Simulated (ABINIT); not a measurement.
# LaP (Fm-3m) in ABINIT: notebook

The runs below take LaP through band structure, equation of state, with AM05, BP86, PBE, RPBE, BLYP, LDA-PZ.

Everything below comes from runs of ABINIT 10.8.3 (patched build). Logs are shortened: lines on timing, memory, paths and dates and some standing lists are left out, and cuts for length are marked. The log counts tension as positive stress, the text compression.

### Step 1. The structure

Symmetry: Fm-3m, No. 225, cubic system. The conventional cell has a = 6.025 Å, b = 6.025 Å, c = 6.025 Å, α = 90.00°, β = 90.00°, γ = 90.00°. La (site symmetry m-3m) has 6 P at 3.01 Å as nearest neighbours. P (site symmetry m-3m) has 6 La at 3.01 Å as nearest neighbours.

### Step 2. Band structure, AM05

File run.abi:

```
# Datasets: ground state, then fixed potential
ndtset 2

# Pseudopotentials
pp_dirpath "./"
pseudos "La.GGA_PBE-JTH.xml, P.GGA_PBE-JTH.xml"

# Structure
acell 4.2603183566 4.2603183566 4.2603183566 Angstrom
rprim
     0.0000000000     0.7071067812     0.7071067812
     0.7071067812     0.0000000000     0.7071067812
     0.7071067812     0.7071067812     0.0000000000
ntypat 2
znucl 57 15
natom 2
typat 1 2
xred
     0.0000000000     0.0000000000     0.0000000000
     0.5000000000     0.5000000000     0.5000000000

# Plane-wave basis
ecut 680.284656 eV
pawecutdg 47.0

# Exchange and correlation
ixc -120135

# Bands and occupations
occopt 3
tsmear 0.05 eV

# SCF cycle
nstep 100

# Output
iomode 3
prtwf 0
prteig 0
prtebands 0
enunit 1
prtden1 1

# Dataset 1
kptopt1 1
ngkpt1 8 8 8
nshiftk1 1
shiftk1 0.0 0.0 0.0
nband1 15
tolvrs1 1.0e-9

# Dataset 2: bands along G-X-W-K-G-L-U-W-L-K
iscf2 -2
getden2 1
nband2 19
nbdbuf2 2
tolwfr2 1.0e-12
kptopt2 -9
ndivsm2 8
prteig2 1
prtvol2 -3
kptbounds2
     0.0000000000     0.0000000000     0.0000000000
     0.5000000000     0.0000000000     0.5000000000
     0.5000000000     0.2500000000     0.7500000000
     0.3750000000     0.3750000000     0.7500000000
     0.0000000000     0.0000000000     0.0000000000
     0.5000000000     0.5000000000     0.5000000000
     0.6250000000     0.2500000000     0.6250000000
     0.5000000000     0.2500000000     0.7500000000
     0.5000000000     0.5000000000     0.5000000000
     0.3750000000     0.3750000000     0.7500000000
```

Potentials or basis: JTH PAW PBE v2.0.

On the command line:

```
$ abinit run.abi > log 2>&1
```

run.abo:

```text
.Version 10.8.3 of ABINIT
 DATASET    1 : space group Fm -3 m (#225); Bravais cF (face-center cubic)
================================================================================
 Values of the parameters that define the memory need for DATASET  1.
     intxc =       0    ionmov =       0      iscf =      17    lmnmax =      32
     lnmax =       8     mgfft =      40  mpssoang =       4    mqgrid =    3001
     natom =       2  nloc_mem =       2    nspden =       1   nspinor =       1
    nsppol =       1      nsym =      48    n1xccc =       1    ntypat =       2
    occopt =       3   xclevel =       2
       mpw =        2219          nfft =       64000          nkpt =          29
 PAW method is used; the additional fine FFT grid is defined by:
   mgfftf=        50    nfftf =    125000
================================================================================
================================================================================

 DATASET    2 : space group Fm -3 m (#225); Bravais cF (face-center cubic)
================================================================================
 Values of the parameters that define the memory need for DATASET  2.
     intxc =       0    ionmov =       0      iscf =      -2    lmnmax =      32
     lnmax =       8     mgfft =      40  mpssoang =       4    mqgrid =    3001
     natom =       2  nloc_mem =       2    nspden =       1   nspinor =       1
    nsppol =       1      nsym =      48    n1xccc =       1    ntypat =       2
    occopt =       3   xclevel =       2
       mpw =        2222          nfft =       64000          nkpt =         139
 PAW method is used; the additional fine FFT grid is defined by:
   mgfftf=        50    nfftf =    125000
================================================================================
================================================================================

--------------------------------------------------------------------------------
------------- Echo of variables that govern the present computation ------------
--------------------------------------------------------------------------------
 -outvars: echo values of preprocessed input variables --------
            acell      8.0508349032E+00  8.0508349032E+00  8.0508349032E+00 Bohr
              amu      1.38905500E+02  3.09737620E+01
             ecut      2.50000000E+01 Hartree
           enunit           1
           getden1          0
           getden2          1
             iscf1         17
             iscf2         -2
              ixc     -120135
           jdtset        1    2
           kptopt1          1
           kptopt2         -9
         kptrlatt        8    0    0      0    8    0      0    0    8
          kptrlen1     6.44066792E+01
          kptrlen2     3.00000000E+01
            natom           2
            nband1         15
            nband2         19
           nbdbuf1          0
           nbdbuf2          2
           ndtset           2
           ndivsm1          0
           ndivsm2          8
            ngfft          40      40      40
          ngfftdg          50      50      50
             nkpt1         29
             nkpt2        139
            nstep         100
             nsym          48
           ntypat           2
           occopt           3
        pawecutdg      4.70000000E+01 Hartree
         pawxcdev           0
        prtebands           0
           prteig1          0
           prteig2          1
           prtvol1          0
           prtvol2         -3
            prtwf           0
            rprim      0.0000000000E+00  7.0710678120E-01  7.0710678120E-01
                       7.0710678120E-01  0.0000000000E+00  7.0710678120E-01
                       7.0710678120E-01  7.0710678120E-01  0.0000000000E+00
           shiftk1     0.00000000E+00  0.00000000E+00  0.00000000E+00
           shiftk2     5.00000000E-01  5.00000000E-01  5.00000000E-01
          spgroup         225
           tolvrs1     1.00000000E-09
           tolvrs2     0.00000000E+00
           tolwfr1     0.00000000E+00
           tolwfr2     1.00000000E-12
           tsmear      1.83746611E-03 Hartree
[... 245 lines left out ...]

 Fine grid specifications (used for densities):

 getcut: wavevector=  0.0000  0.0000  0.0000  ngfft=  50  50  50
         ecut(hartree)=     47.000   => boxcut(ratio)=   2.01321
--------------------------------------------------------------------------------

================================================================================
 Non-SCF case, kpt    1 (  0.00000  0.00000  0.00000), residuals and eigenvalues=
  5.48E-13  4.83E-13  6.38E-13  1.96E-13  3.67E-13  9.19E-14  3.82E-13  2.37E-13
  6.59E-13  7.01E-13  1.10E-13  2.77E-13  4.33E-13  8.55E-13  9.88E-13  6.34E-13
  6.29E-13  2.46E-13  7.06E-08
 -1.0097E+00 -4.0307E-01 -4.0307E-01 -4.0307E-01 -1.7877E-01  1.6132E-01
  1.6132E-01  1.6132E-01  2.2234E-01  2.2234E-01  2.2234E-01  2.5387E-01
  2.5387E-01  2.5533E-01  2.7653E-01  2.7653E-01  2.7653E-01  3.0283E-01
  3.0283E-01
 Non-SCF case, kpt    2 (  0.02174  0.00000  0.02174), residuals and eigenvalues=
  2.05E-13  9.67E-13  8.20E-13  7.92E-13  9.11E-13  6.21E-13  3.56E-13  1.88E-13
  4.68E-13  2.52E-13  6.49E-13  5.53E-13  6.06E-13  3.13E-13  6.86E-13  3.86E-13
[... 1087 lines left out ...]
  6.82E-13  4.07E-13  4.09E-13  7.87E-13  8.73E-13  6.60E-13  5.27E-13  4.49E-13
  5.46E-13  1.05E-11  6.34E-08
 -1.0074E+00 -4.1872E-01 -4.1674E-01 -4.0822E-01 -1.4877E-01  9.3628E-02
  1.1981E-01  1.2091E-01  2.1223E-01  2.6169E-01  2.6262E-01  2.6861E-01
  2.7033E-01  2.7389E-01  2.7627E-01  2.9233E-01  3.4017E-01  3.4788E-01
  3.6957E-01
 Non-SCF case, kpt  139 (  0.37500  0.37500  0.75000), residuals and eigenvalues=
  6.15E-13  2.56E-13  2.88E-13  3.35E-13  3.06E-13  7.35E-13  2.06E-13  5.45E-13
  5.46E-13  3.14E-13  4.51E-13  9.66E-13  2.76E-13  5.53E-13  7.88E-13  5.00E-13
  2.87E-13  1.32E-10  6.10E-07
 -1.0074E+00 -4.1851E-01 -4.1675E-01 -4.0848E-01 -1.5049E-01  9.7908E-02
  1.2042E-01  1.2368E-01  2.0717E-01  2.6249E-01  2.6304E-01  2.6876E-01
  2.7028E-01  2.7385E-01  2.7651E-01  2.9161E-01  3.4287E-01  3.5050E-01
  3.6996E-01

--- !ResultsGS
iteration_state: {dtset: 2, }
comment   : Summary of ground state results
lattice_vectors:
- [  0.0000000,   5.6928000,   5.6928000, ]
- [  5.6928000,   0.0000000,   5.6928000, ]
- [  5.6928000,   5.6928000,   0.0000000, ]
lattice_lengths: [   8.05083,    8.05083,    8.05083, ]
lattice_angles: [ 60.000,  60.000,  60.000, ] # degrees, (23, 13, 12)
lattice_volume:   3.6898420E+02
convergence: {deltae:  0.000E+00, res2:  0.000E+00, residm:  9.996E-13, diffor:  0.000E+00, }
etotal    :  -3.87570362E+01
entropy   :   0.00000000E+00
fermie    :   1.57760980E-01
cartesian_stress_tensor: null
pressure_GPa: null
xred      :
- [  0.0000E+00,   0.0000E+00,   0.0000E+00, La]
- [  5.0000E-01,   5.0000E-01,   5.0000E-01,  P]
cartesian_forces: null
force_length_stats: {min: null, max: null, mean: null, }
...

 Integrated electronic density in atomic spheres:
 ------------------------------------------------
 Atom  Sphere_radius  Integrated_density
    1        2.51647          7.89443120
    2        1.60765          1.56472495

================================================================================

 ----iterations are completed or convergence reached----

 Mean square residual over all n,k,spin=   55.748E-14; max=  99.960E-14
 reduced coordinates (array xred) for    2 atoms
       0.000000000000      0.000000000000      0.000000000000
       0.500000000000      0.500000000000      0.500000000000

 cartesian coordinates (angstrom) at end:
    1      0.00000000000000     0.00000000000000     0.00000000000000
    2      3.01250000002270     3.01250000002270     3.01250000002270
 length scales=  8.050834903152  8.050834903152  8.050834903152 bohr
              =  4.260318356600  4.260318356600  4.260318356600 angstroms
 Eigenvalues (   eV  ) for nkpt= 139  k points:
 kpt#   1, nband= 19, wtk=  1.00000, kpt=  0.0000  0.0000  0.0000 (reduced coord)
 -27.47593  -10.96806  -10.96806  -10.96806   -4.86469    4.38978    4.38978    4.38978
   6.05015    6.05015    6.05015    6.90823    6.90823    6.94796    7.52482    7.52482
   7.52482    8.24033    8.24035
 kpt#   2, nband= 19, wtk=  1.00000, kpt=  0.0217  0.0000  0.0217 (reduced coord)
 -27.47563  -10.97179  -10.96900  -10.96900   -4.85575    4.33011    4.38047    4.38047
   6.03024    6.07011    6.07011    6.91066    6.93556    6.95928    7.52614    7.52644
   7.52644    8.24174    8.24380
 kpt#   3, nband= 19, wtk=  1.00000, kpt=  0.0435  0.0000  0.0435 (reduced coord)
 -27.47473  -10.98283  -10.97182  -10.97182   -4.82940    4.16760    4.35427    4.35427
   5.97400    6.12768    6.12768    6.91779    6.99000    7.00094    7.53014    7.53137
   7.53137    8.23956    8.25448
 kpt#   4, nband= 19, wtk=  1.00000, kpt=  0.0652  0.0000  0.0652 (reduced coord)
 -27.47326  -11.00067  -10.97645  -10.97645   -4.78704    3.93784    4.31567    4.31567
   5.88950    6.21680    6.21680    6.92936    7.03306    7.07336    7.53690    7.53979
   7.53979    8.26247    8.27325
 kpt#   5, nband= 19, wtk=  1.00000, kpt=  0.0870  0.0000  0.0870 (reduced coord)
[... 525 lines left out ...]
   6.06072    7.07346    7.12488    7.30584    7.35843    7.45536    7.50933    8.01515
   9.12766    9.25882   10.26109
 kpt# 137, nband= 19, wtk=  1.00000, kpt=  0.3929  0.3929  0.7143 (reduced coord)
 -27.41444  -11.42114  -11.31528  -11.10025   -3.99411    2.42019    3.21363    3.22829
   5.91735    7.09771    7.13504    7.30644    7.35726    7.45392    7.51280    7.98107
   9.18848    9.36388   10.13194
 kpt# 138, nband= 19, wtk=  1.00000, kpt=  0.3839  0.3839  0.7321 (reduced coord)
 -27.41363  -11.39391  -11.34002  -11.10828   -4.04820    2.54773    3.26024    3.29012
   5.77516    7.12088    7.14616    7.30921    7.35609    7.45280    7.51781    7.95477
   9.25657    9.46624   10.05655
 kpt# 139, nband= 19, wtk=  1.00000, kpt=  0.3750  0.3750  0.7500 (reduced coord)
 -27.41313  -11.38823  -11.34035  -11.11538   -4.09507    2.66422    3.27687    3.36554
   5.63739    7.14264    7.15775    7.31320    7.35460    7.45196    7.52434    7.93508
   9.32997    9.53747   10.06719

== END DATASET(S) ==============================================================
================================================================================

 -outvars: echo values of variables after computation  --------
            acell      8.0508349032E+00  8.0508349032E+00  8.0508349032E+00 Bohr
           etotal1    -3.8757036210E+01
            fcart1    -0.0000000000E+00 -0.0000000000E+00 -0.0000000000E+00
                      -0.0000000000E+00 -0.0000000000E+00 -0.0000000000E+00
            rprim      0.0000000000E+00  7.0710678120E-01  7.0710678120E-01
                       7.0710678120E-01  0.0000000000E+00  7.0710678120E-01
                       7.0710678120E-01  7.0710678120E-01  0.0000000000E+00
           strten1     4.5216355320E-05  4.5216355320E-05  4.5216355320E-05
                       0.0000000000E+00  0.0000000000E+00  0.0000000000E+00
           xangst      0.0000000000E+00  0.0000000000E+00  0.0000000000E+00
                       3.0125000000E+00  3.0125000000E+00  3.0125000000E+00
             xred      0.0000000000E+00  0.0000000000E+00  0.0000000000E+00
                       5.0000000000E-01  5.0000000000E-01  5.0000000000E-01
 Calculation completed.
```

Run time: 3.5 min. Hardware: 1 thread of Arm Neoverse V1, shared host; peak memory 0.23 GiB.

What came out:

```
Free energy                                           : -1054.6327 eV
Pressure                                              : -1.3 GPa
Band gap on the k mesh                                : none (metal or under the smearing width)
Valence electrons inside the program's atomic spheres : La 7.89; P 1.56
```

Levels at the corners of the path, in eV from the Fermi level:
```
point  band 4  band 5  band 6  band 7  band 8  band 9  band 10  band 11  band 12  band 13
    Γ  -15.26   -9.16    0.10    0.10    0.10    1.76     1.76     1.76     2.62     2.62
    X  -15.46   -8.77   -0.92   -0.15   -0.12   -0.12     2.94     2.98     3.06     3.06
    W  -15.52   -8.36   -1.69   -1.01   -1.01    2.21     2.21     3.01     3.01     3.07
    K  -15.41   -8.39   -1.63   -1.02   -0.93    1.34     2.85     2.86     3.02     3.06
    Γ  -15.26   -9.16    0.10    0.10    0.10    1.76     1.76     1.76     2.62     2.62
    L  -15.31   -7.64   -3.10   -1.69   -1.69    2.49     2.80     2.80     3.09     3.09
    U  -15.41   -8.39   -1.63   -1.02   -0.93    1.34     2.85     2.86     3.02     3.06
    W  -15.52   -8.36   -1.69   -1.01   -1.01    2.21     2.21     3.01     3.01     3.07
    L  -15.31   -7.64   -3.10   -1.69   -1.69    2.49     2.80     2.80     3.09     3.09
    K  -15.41   -8.39   -1.63   -1.02   -0.93    1.34     2.85     2.86     3.02     3.06
```

Caveat: the PAW data sets were made with another functional, which shifts forces and pressure a little; spin-orbit coupling is left out, which moves the levels of the heavy elements.

### Step 3. Band structure, BP86

run.abi: that of step 2 with these lines changed.

```diff
@@ -26,3 +26,3 @@
 # Exchange and correlation
-ixc -120135
+ixc -106132
```

Potentials or basis: JTH PAW PBE v2.0.

On the command line:

```
$ abinit run.abi > log 2>&1
```

It took 3.4 min on 1 thread of Arm Neoverse V1, shared host; peak memory 0.23 GiB.

Results (log left out):

```
Free energy                                           : -1056.5508 eV
Pressure                                              : 1.7 GPa
Band gap on the k mesh                                : none (metal or under the smearing width)
Valence electrons inside the program's atomic spheres : La 7.90; P 1.59
```

Levels at the corners of the path, in eV from the Fermi level:
```csv
point,band 5,band 6,band 7,band 8,band 9,band 10,band 11,band 12
Γ,-9.21,0.06,0.06,0.06,1.75,1.75,1.75,2.59
X,-8.85,-0.90,-0.15,-0.15,-0.09,2.89,2.92,3.00
W,-8.45,-1.70,-0.99,-0.99,2.19,2.19,2.95,2.95
K,-8.48,-1.62,-1.00,-0.95,1.36,2.80,2.81,2.96
Γ,-9.21,0.06,0.06,0.06,1.75,1.75,1.75,2.59
L,-7.74,-3.06,-1.71,-1.71,2.48,2.75,2.75,3.02
U,-8.48,-1.62,-1.00,-0.95,1.36,2.80,2.81,2.96
W,-8.45,-1.70,-0.99,-0.99,2.19,2.19,2.95,2.95
L,-7.74,-3.06,-1.71,-1.71,2.48,2.75,2.75,3.02
K,-8.48,-1.62,-1.00,-0.95,1.36,2.80,2.81,2.96
```

Caveat: the PAW data sets were made with another functional, which shifts forces and pressure a little; spin-orbit coupling is left out, which moves the levels of the heavy elements.

### Step 4. Equation of state, PBE

File run.abi:

```
# Datasets: one volume each
ndtset 7
getwfk -1
scalecart1 3*0.9795861087
scalecart2 3*0.9864848297
scalecart3 3*0.9932883884
scalecart4 3*1.0000000000
scalecart5 3*1.0066227096
scalecart6 3*1.0131594038
scalecart7 3*1.0196128224

# Pseudopotentials
pp_dirpath "./"
pseudos "La.GGA_PBE-JTH.xml, P.GGA_PBE-JTH.xml"

# Structure
acell 3*1.0 Angstrom
rprim
     0.0000000000     3.0125000000     3.0125000000
     3.0125000000     0.0000000000     3.0125000000
     3.0125000000     3.0125000000     0.0000000000
ntypat 2
znucl 57 15
natom 2
typat 1 2
xred
     0.0000000000     0.0000000000     0.0000000000
     0.5000000000     0.5000000000     0.5000000000

# Plane-wave basis
ecut 20.0
pawecutdg 40.0

# k points
kptopt 1
ngkpt 8 8 8
nshiftk 1
shiftk 0.0 0.0 0.0

# Exchange and correlation
ixc 11

# Bands and occupations
nband 15
occopt 3
tsmear 0.05 eV

# SCF cycle
nstep 100
tolvrs 1.0e-9

# Output
iomode 3
prtwf 1
prtden 0
prteig 0
prtebands 0
enunit 2
```

On the command line:

```
$ abinit run.abi > log 2>&1
```

Wall time 2.7 min (1 thread of Arm Neoverse V1, shared host); peak memory 0.18 GiB.

The run converged. Its results:

```
Equilibrium volume                      : 27.78 Å³/atom
Bulk modulus                            : 72 GPa
Pressure derivative of the bulk modulus : 4.0
```

Energy against volume, from the lowest point:
| volume (Å³/atom) | energy (meV/atom) |
| --- | --- |
| 25.699 | 39.77 |
| 26.245 | 20.84 |
| 26.792 | 8.28 |
| 27.339 | 1.51 |
| 27.886 | 0.00 |
| 28.432 | 3.25 |
| 28.979 | 10.78 |

Caveat: pressures at fixed basis lie under the slope of the energies.

### Step 5. Band structure, RPBE

File run.abi:

```
# Datasets: ground state, then fixed potential
ndtset 2

# Pseudopotentials
pp_dirpath "./"
pseudos "La.GGA_PBE-JTH.xml, P.GGA_PBE-JTH.xml"

# Structure
acell 8.0508348978 8.0508348978 8.0508348978
rprim
     0.0000000000     0.7071067812     0.7071067812
     0.7071067812     0.0000000000     0.7071067812
     0.7071067812     0.7071067812     0.0000000000
ntypat 2
znucl 57 15
natom 2
typat 1 2
xred
     0.0000000000     0.0000000000     0.0000000000
     0.5000000000     0.5000000000     0.5000000000

# Plane-wave basis
ecut 680.284656 eV
pawecutdg 47.0

# Exchange and correlation
ixc 15

# Bands and occupations
occopt 3
tsmear 0.05 eV

# SCF cycle
nstep 100

# Output
iomode 3
prtwf 0
prteig 0
prtebands 0
prtden1 1

# Dataset 1
kptopt1 1
ngkpt1 8 8 8
nshiftk1 1
shiftk1 0.0 0.0 0.0
nband1 15
tolvrs1 1.0e-9

# Dataset 2: bands along G-X-W-K-G-L-U-W-L-K
iscf2 -2
getden2 1
nband2 19
nbdbuf2 2
tolwfr2 1.0e-12
kptopt2 -9
ndivsm2 6
prteig2 1
prtvol2 -3
kptbounds2
     0.0000000000     0.0000000000     0.0000000000
     0.5000000000     0.0000000000     0.5000000000
     0.5000000000     0.2500000000     0.7500000000
     0.3750000000     0.3750000000     0.7500000000
     0.0000000000     0.0000000000     0.0000000000
     0.5000000000     0.5000000000     0.5000000000
     0.6250000000     0.2500000000     0.6250000000
     0.5000000000     0.2500000000     0.7500000000
     0.5000000000     0.5000000000     0.5000000000
     0.3750000000     0.3750000000     0.7500000000
```

On the command line:

```
$ abinit run.abi > log 2>&1
```

It took 2.6 min on 1 thread of Arm Neoverse V1, shared host; peak memory 0.19 GiB.

Results (log left out):

| Quantity | Value |
| --- | --- |
| Free energy | -1053.2262 eV |
| Pressure | 2.9 GPa |
| Band gap on the k mesh | none (metal or under the smearing width) |
| Valence electrons inside the program's atomic spheres | La 7.90; P 1.57 |

Levels at the corners of the path, in eV from the Fermi level:
```tsv
point	band 6	band 7	band 8	band 9	band 10	band 11
Γ	0.05	0.05	0.05	1.79	1.79	1.79
X	-0.94	-0.16	-0.16	-0.08	2.92	2.96
W	-1.71	-1.02	-1.02	2.22	2.22	2.99
K	-1.63	-1.03	-0.97	1.38	2.83	2.85
Γ	0.05	0.05	0.05	1.79	1.79	1.79
L	-3.07	-1.72	-1.72	2.50	2.78	2.78
U	-1.63	-1.03	-0.97	1.38	2.83	2.85
W	-1.71	-1.02	-1.02	2.22	2.22	2.99
L	-3.07	-1.72	-1.72	2.50	2.78	2.78
K	-1.63	-1.03	-0.97	1.38	2.83	2.85
```

Caveat: the PAW data sets were made with another functional, which shifts forces and pressure a little; spin-orbit coupling is left out, which moves the levels of the heavy elements.

[end of part 1 of 2]
